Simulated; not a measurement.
# LuNiC2: further runs on the relaxed cell

One table from this session's results is given with a row withheld; the runs are named, their logs left out.

Program: an electronic-structure code. Level of theory: DFT PBE, scalar-relativistic, plane waves, PAW. These are calculated values, not measurements.

### Starting point

It takes space group Amm2 (No. 38, orthorhombic). Conventional cell: a = 3.476 Å, b = 4.493 Å, c = 5.955 Å, α = 90.00°, β = 90.00°, γ = 90.00°. Lu (site symmetry mm2) is surrounded by 8 C at 2.59 to 2.62 Å and 6 Ni at 2.90 to 2.92 Å. Ni (site symmetry mm2) has 4 C at 1.92 to 1.98 Å as nearest neighbours. C (site symmetry m) has 1 C at 1.38 Å and 2 Ni at 1.92 to 1.98 Å as nearest neighbours.

Coordinates:

```cif
data_structure
_symmetry_space_group_name_H-M 'P 1'
_symmetry_Int_Tables_number 1
_cell_length_a 3.4761
_cell_length_b 3.7297
_cell_length_c 3.7297
_cell_angle_alpha 74.063
_cell_angle_beta 90.000
_cell_angle_gamma 90.000
_cell_volume 46.50
loop_
_atom_site_label
_atom_site_type_symbol
_atom_site_fract_x
_atom_site_fract_y
_atom_site_fract_z
_atom_site_occupancy
Lu1 Lu 0.00000 0.99889 0.99889 1
Ni1 Ni 0.50000 0.38801 0.38801 1
C1 C 0.50000 0.85224 0.54586 1
C2 C 0.50000 0.54586 0.85224 1
```

It goes back to an entry of the Materials Project.

It is the result of an earlier relaxation at this level (volume 11.62 Å³/atom; gap on the mesh: none (metal)).

The first run:

The input, input.yaml:

```yaml
crystal:
  lattice:
    - [3.4761176154, 0.0, 0.0]
    - [0.0, 2.2462577242, 2.9774684947]
    - [0.0, -2.2462577242, 2.9774684947]
  atoms:
    - { symbol: Lu, position: [0.0, 0.9988891577, 0.9988891577] }
    - { symbol: Ni, position: [0.5, 0.3880072892, 0.3880072892] }
    - { symbol: C, position: [0.5, 0.8522406757, 0.5458638873] }
    - { symbol: C, position: [0.5, 0.5458638873, 0.8522406757] }
basis:
  ecutwfc: 420
kpoints:
  mp_grid: { grid: [12, 12, 12] }
hamiltonian:
  xc: pbesol
scf:
  occupations: { method: gaussian, width: 0.1 }
output:
  forces: true
  stress: true
  eigenvalues: true
relax:
  adjacent_minimum: "off"
  f_tol: 0.005
  max_steps: 50
  cell: { stress_tol: 0.05 }
```

Run with:

```sh
dft run input.yaml --threads 2 --pin off --max-ram 5120MiB --backend cpu --events-out ev --progress --plain --runs-dir out
```

Steps of the session up to this table: Relaxing with PBEsol; Relaxing with PBE+D3(BJ); The cell under LDA; The cell under r2SCAN.

One table of the session follows, with a row left open; its other results are not shown here.

It belongs to the step «One structure, several functionals». 

```
functional  a (Å)  b (Å)  c (Å)  volume (Å³/atom)
       PBE  3.476  3.730  3.730             11.62
    PBEsol      ?      ?      ?                 ?
PBE+D3(BJ)  3.418  3.708  3.708             11.30
       LDA  3.373  3.656  3.656             10.86
    r2SCAN  3.460  3.706  3.706             11.41
```

**Question.** Estimate the row for PBEsol.

The run gave: a (Å): 3.414; b (Å): 3.688; c (Å): 3.688; volume (Å³/atom): 11.18. In the column «a (Å)» it lies between LDA (3.373) and PBE+D3(BJ) (3.418).

Spin polarisation is off in the runs that give these values; a magnetic solution could lie lower.

Wall-clock times with 4 atoms in the input, where recorded: PBE+D3(BJ) cell relaxation, 3.4 min; PBEsol cell relaxation, 3.4 min; PBE cell relaxation, 3.6 min; LDA cell relaxation, 3.8 min; r2SCAN cell relaxation, 7.4 min. They ran on 2 threads of Arm Neoverse V2. The times give a sense of scale, and aren't a controlled comparison. The hosts were shared, so the times are rough. The program was a development build.
